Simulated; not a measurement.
**InRh: squeezing one contact**

The task here is to estimate one member of a computed series from the others.

Program: an electronic-structure code. Level of theory: DFT, LDA, PAW with the program's default frozen-core files, scalar-relativistic. These are calculated values, not measurements.

1 further run of the same task is left out (it didn't finish).

### The system as given

The structure is cubic, space group Pm-3m (No. 221). Conventional cell: a = 3.210 Å, b = 3.210 Å, c = 3.210 Å, α = 90.00°, β = 90.00°, γ = 90.00°. In (site symmetry m-3m) has 8 Rh at 2.78 Å as nearest neighbours. Rh (site symmetry m-3m) is surrounded by 8 In at 2.78 Å.

Structure file:

```cif
data_structure
_symmetry_space_group_name_H-M 'P 1'
_symmetry_Int_Tables_number 1
_cell_length_a 3.2097
_cell_length_b 3.2097
_cell_length_c 3.2097
_cell_angle_alpha 90.000
_cell_angle_beta 90.000
_cell_angle_gamma 90.000
_cell_volume 33.07
loop_
_atom_site_label
_atom_site_type_symbol
_atom_site_fract_x
_atom_site_fract_y
_atom_site_fract_z
_atom_site_occupancy
In1 In 0.00000 0.00000 0.00000 1
Rh1 Rh 0.50000 0.50000 0.50000 1
```

Atoms are numbered in the order of the input: In1, Rh2.

The first run:

File input.yaml:

```yaml
crystal:
  lattice:
    - [3.20967535, 0.0, 0.0]
    - [0.0, 3.20967535, 0.0]
    - [0.0, 0.0, 3.20967535]
  atoms:
    - { symbol: In, position: [0.0, 0.0, 0.0] }
    - { symbol: Rh, position: [0.5, 0.5, 0.5] }
kpoints:
  mp_grid: { grid: [9, 9, 9] }
scf:
  occupations: { method: fermi_dirac, width: 0.05 }
hamiltonian:
  xc: lda
  pseudopotentials: { kind: paw }
output:
  forces: true
  stress: true
  eigenvalues: true
  efg: { contact_densities: true }
  populations: true
```

Started as:

```sh
dft run input.yaml --threads 1 --pin off --max-ram 2048MiB --backend cpu --events-out ev --progress --plain --runs-dir out
```

Among the steps run: Shortest bond scaled by 1, PAW; Shortest bond scaled by 1.1, PAW; Shortest bond scaled by 0.82, PAW; Shortest bond scaled by 0.76, PAW; Shortest bond scaled by 0.58, PAW; Shortest bond scaled by 0.58, PAW (cutoff 600 eV).

One of the session's tables, all rows but one given; the rest of the session is left out.

```
             method  length (Å)  F from the given length (eV/cell)  force along the bond (eV/Å)  pressure (GPa)  largest force (eV/Å)
                PAW       1.612                             19.849                       81.184          213.67                81.184
                PAW       2.113                              2.258                       10.765           31.36                10.765
                PAW       2.279                                  ?                            ?               ?                     ?
                PAW       2.780                              0.000                        0.000           -7.82                 0.000
                PAW       3.058                              0.230                       -1.860           -2.51                 1.861
PAW (cutoff 600 eV)       1.612                                  –                       80.857          212.79                80.857
```

Estimate the missing values for PAW, 2.279.

The run gave: F from the given length (eV/cell): 0.970; force along the bond (eV/Å): 5.281; pressure (GPa): 11.51; largest force (eV/Å): 5.282.

Caveats from the session: Warnings in the runs' records: gradients without spin orbit.

Timing: 6 timed runs behind this (inputs of 2 atoms) took 3.5 to 9.5 s of wall time each (median 8.5 s), on one thread of Arm Neoverse V1. The hosts were shared, so the times are rough. The program was a development build.
